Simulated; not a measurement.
A (001) slab of HfS (P-6m2 (No. 187)), 8 planes, outer planes Hf (top) and S (bottom), with 8 atoms (Hf4S4) in a surface cell of A = 9.768 Å², as cut from the bulk:

```
CELL_PARAMETERS angstrom
3.35843 0.00000 0.00000
-1.67921 2.90848 0.00000
0.00000 0.00000 26.92623
ATOMIC_POSITIONS crystal
S 0.66667 0.33333 0.27854
Hf 0.00000 0.00000 0.34181
S 0.66667 0.33333 0.40509
Hf 0.00000 0.00000 0.46836
S 0.66667 0.33333 0.53164
Hf 0.00000 0.00000 0.59491
S 0.66667 0.33333 0.65819
Hf 0.00000 0.00000 0.72146
```

Level of theory: DFT PBEsol, scalar-relativistic, plane waves, PAW. Plane waves to 420 eV, a k mesh through Γ of 12×12×1 on the computed 8-atom cell and Gaussian smearing (0.10 eV); no spin polarisation. A dipole correction removes the field between periodic images along c.

Against the same 8 atoms in the bulk, the slab as cut lies 3.039 eV higher and the relaxed slab 2.836 eV higher.

Problem. Work out the surface energy before and after relaxation.

Solution. The slab has two faces, so γ = (E_slab − N·E_bulk)/(2A), the mean of both. As cut: 3.039/(2 × 9.768) = 0.1556 eV/Å², and 1 eV/Å² = 16.02 J/m², so γ = 2.49 J/m². Relaxed: 2.836/(2 × 9.768) = 0.1452 eV/Å² = 2.33 J/m². Relaxation recovers 7 % of the cost of cutting.

Problem. What is the ideal work of this cut, per area?

Solution. Griffith's ideal work is 2γ: 4.98 J/m² if the new faces stay rigid, 4.65 J/m² if they relax. One thickness was run, 8 planes, so γ can still shift with it.

Wall time of the runs, where recorded: PBEsol single point (2 runs, 2 to 8 atoms), 8.7 to 64 s each on one thread of Intel Xeon Platinum 8259CL (Skylake/Cascade Lake); PBEsol cell relaxation (2 atoms), 46 s on one thread of Arm Neoverse V1; PBEsol relaxation (8 atoms), 5.4 min on one thread of Intel Xeon Platinum 8259CL (Skylake/Cascade Lake). The times give a sense of scale, and aren't a controlled comparison. The hosts were shared with other jobs. The program was a development build.
